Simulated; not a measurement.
# MgCuAs: all-electron results

```
Mg Cu As
1.0
     3.96100    0.00000    0.00000
     0.00000    3.96100    0.00000
     0.00000    0.00000    6.23800
Mg Cu As
2 2 2
Cartesian
  1.9805 0.0000 1.5595
  0.0000 1.9805 4.6785
  0.0000 0.0000 0.0000
  1.9805 1.9805 0.0000
  1.9805 0.0000 4.1483
  0.0000 1.9805 2.0897
```

Atoms are numbered in the order listed.

The conventional cell has a = 3.961 Å, b = 3.961 Å, c = 6.238 Å, α = 90.00°, β = 90.00°, γ = 90.00°. Mg (atom 1) is surrounded by 4 Cu at 2.52 Å and 5 As at 2.59 to 2.85 Å. Cu (atom 3) has 4 Mg at 2.52 Å and 4 Cu at 2.80 Å and 4 As at 2.88 Å as nearest neighbours. Around As (atom 5) lie 5 Mg at 2.59 to 2.85 Å and 4 Cu at 2.88 Å.

The cell comes from COD entry 9008319, which wasn't checked; take it as a given geometry.

Methods: DFT, PBE, all-electron LAPW, scalar-relativistic; DFT, PBE, PAW with the program's default frozen-core files, scalar-relativistic.

For LAPW: a Γ-centred 8×8×5 k mesh, Fermi–Dirac smearing of 0.03 eV, basis error target 1 meV/atom, no spin polarisation. PAW takes a cutoff of 420 eV at this cell. The runs share mesh, smearing and spin set-up. Values come from LAPW unless marked.

* Pressure at this cell: 4.49 GPa
* Volume per atom: 16.31 Å³

Problem. Predict this quantity. Largest force.

Solution. 2.549 eV/Å on As6.

Problem. Band gap: what does the calculation give?

Solution. none: bands cross the Fermi level, a metal.

Problem. Give the computed value. Löwdin charges (with 0.78 e of the cell spilling out of the atomic basis, so their sizes and signs hang on that basis).

Solution. Mg1 1.27, Cu3 0.24, As5 -1.12 e.

Problem. Give the computed value. Stress xx, yy, zz (compression positive).

Solution. 4.41, 4.41, 4.66 GPa.

Problem. Give the computed value. Density of states at the Fermi level (0.2 eV bin).

Solution. 0.89 states/eV per cell.

Problem. Give the computed value. Bader charges (from the PAW run).

Solution. Mg1 +1.55, Cu3 -0.49, As5 -1.07 e.

Run times: of two timed runs behind this (inputs of 6 atoms), the shorter needed 22 s of wall time and the longer 32 s, on 2 threads (processor not recorded). The program was a development build.
